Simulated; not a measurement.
# CsTiS2: convergence with ecutrho ratio

Input of the first run (ecutrho ratio 4); the others differ in this setting and in those tied to it:

Contents of input.yaml:

```yaml
crystal:
  lattice:
    - [1.8650761316, 1.0768022066, 7.964775]
    - [-1.8650761316, 1.0768022066, 7.964775]
    - [0.0, -2.1536044133, 7.964775]
  atoms:
    - { symbol: Cs, position: [0.83316, 0.83316, 0.83316] }
    - { symbol: Ti, position: [0.00247867, 0.00247867, 0.00247867] }
    - { symbol: S, position: [0.39182367, 0.39182367, 0.39182367] }
    - { symbol: S, position: [0.61253733, 0.61253733, 0.61253733] }
hamiltonian:
  xc: pbe
  pseudopotentials: { kind: paw }
  hubbard: { sites: [{ species: Ti, l: d, u_eff: 1.0 }] }
kpoints:
  mp_grid: { grid: [7, 7, 7] }
scf:
  occupations: { method: cold, width: 0.1 }
output:
  forces: true
  stress: true
  eigenvalues: true
basis:
  ecutrho_ratio: 4
```

Potentials or basis: built-in PAW.

Command:

```bash
$ dft run input.yaml --threads 2 --pin off --max-ram 5632MiB --backend cpu --events-out ev --progress --plain --runs-dir out
```

The cell comes from a database or a generator and needn't be the stable form of this composition.

Hardware: 2 threads of Arm Neoverse V2, on a shared host.

```
ecutrho ratio  energy less the tightest run, at zero smearing (meV/atom)  SCF cycles  CPU time (s)  peak memory (GiB)
            4                                                       0.00          11            13               0.43
            5                                                       0.00          11            13               0.45
            6                                                       0.00          11            13               0.46
            8                                                       0.00          11            13               0.49
           10                                                       0.00          11            14               0.53
           12                                                       0.00          11            14               0.59
```

Against the tightest run, the energy stays within 1 meV/atom from 4 on. The tightest run that finished is the yardstick and may itself not be fully converged.

Caveat, for the tightest run too: U without spin polarisation on a metal has little footing. Spin-orbit coupling is left out, which matters for the levels of Cs.
